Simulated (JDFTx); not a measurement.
Set up this calculation in JDFTx 1.7.0 (patched build), as the native input.

| Quantity | Value |
| --- | --- |
| Task | single point |
| Functional | PBE |
| Potentials or basis | PseudoDojo-SR-PBE-0.5-standard |
| Cutoff | 1116 eV |
| Density cutoff | 4463 eV |
| k mesh | 10 × 10 × 10 |
| Occupations | fermi-dirac, width 0.05 eV |
| Spin | no spin polarisation |
| Bands | 14 |
| Density cutoff over wavefunction cutoff | 4 |
| Max SCF steps | 100 |
| SCF threshold on the energy | 1e-08 Ha |
| Solver of the electrons | scf |
| Further solve for the empty bands | yes |

Crystal: NbC (Niobocarbide).

```
Nb C
1.0
     0.00000    2.23455    2.23455
     2.23455    0.00000    2.23455
     2.23455    2.23455    0.00000
Nb C
1 1
Direct
  0.00000 0.00000 0.00000
  0.50000 0.50000 0.50000
```

The input as run:

NbC.in

```
lattice \
    0.0000000000     4.2226875118     4.2226875118 \
    4.2226875118     0.0000000000     4.2226875118 \
    4.2226875118     4.2226875118     0.0000000000
coords-type Lattice
ion Nb     0.0000000000     0.0000000000     0.0000000000 1
ion C      0.5000000000     0.5000000000     0.5000000000 1

ion-species pseudo/Nb.upf
ion-species pseudo/C.upf
elec-cutoff 41
elec-ex-corr gga-PBE
kpoint-folding 10 10 10
elec-smearing Fermi 0.0018374661
elec-n-bands 14
electronic-SCF nIterations 100 energyDiffThreshold 1e-08
electronic-minimize nIterations 30 energyDiffThreshold 1e-7
converge-empty-states yes
forces-output-coords Cartesian

dump-name run.$VAR
dump End Ecomponents EigStats BandEigs Kpoints Forces Stress ElecDensity Dtot KEdensity
```

Potentials or basis: PseudoDojo-SR-PBE-0.5-standard.

Launch:

```bash
$ jdftx -c 1 -i NbC.in -o NbC.out
```

It gave:

```json
{"Pressure": "3.4 GPa", "Band gap on the k mesh": "none (metal or under the smearing width)", "Loewdin charges": "Nb +0.69; C -0.65 e"}
```

Wall time 48 s on 1 thread of Arm Neoverse V1, with other jobs on the host, peak memory 0.09 GiB.
